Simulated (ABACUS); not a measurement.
Crystal: SnP.

```xyz
2
Lattice="0.0000 2.7793 2.7793 2.7793 0.0000 2.7793 2.7793 2.7793 0.0000" Properties=species:S:1:pos:R:3 pbc="T T T"
Sn    2.7793    2.7793    2.7793
P     0.0000    0.0000    0.0000
```

The cell comes from a database or a generator and needn't be the stable form of this composition.

Base run:

- Program: ABACUS 3.10.1
- Functional: PBE
- Potentials or basis: PseudoDojo NC SR 0.4.1 PBE standard
- Cutoff: 1361 eV
- Density cutoff: 5442 eV
- Basis: DZP LCAO (the cutoffs set its grid)
- k mesh: 8 × 8 × 8
- Occupations: fermi-dirac, width 0.05 eV
- Spin: no spin polarisation

Its results: band gap on the k mesh none (metal or under the smearing width); pressure 2.6 GPa.

Question: The run is repeated on the same cell with these changes: basis from DZP LCAO (the cutoffs set its grid) to TZDP LCAO (the cutoffs set its grid); orbital files from Sn Sn_confined-atom_8au_2s2p2d.orb, P P_confined-atom_7au_2s2p1d.orb to Sn Sn_confined-atom_8au_3s3p3d1f.orb, P P_confined-atom_7au_3s3p2d1f.orb. What comes out?

Answer: Band gap on the k mesh none (metal or under the smearing width); pressure 1.7 GPa.

Caveats: the atomic orbitals were generated for these runs and aren't a published set; the basis of atomic orbitals isn't converged, which shifts pressures, moduli and gaps.

Time and hardware: of two timed runs behind this (PBE single point; inputs of 2 atoms), the shorter needed 3.6 s of wall time and the longer 7.7 s, on 4 MPI ranks of AMD EPYC 7B13 (Zen 3). Launch command: `OMP_NUM_THREADS=1 mpirun -np 4 abacus > log`. The hosts were shared with other jobs.
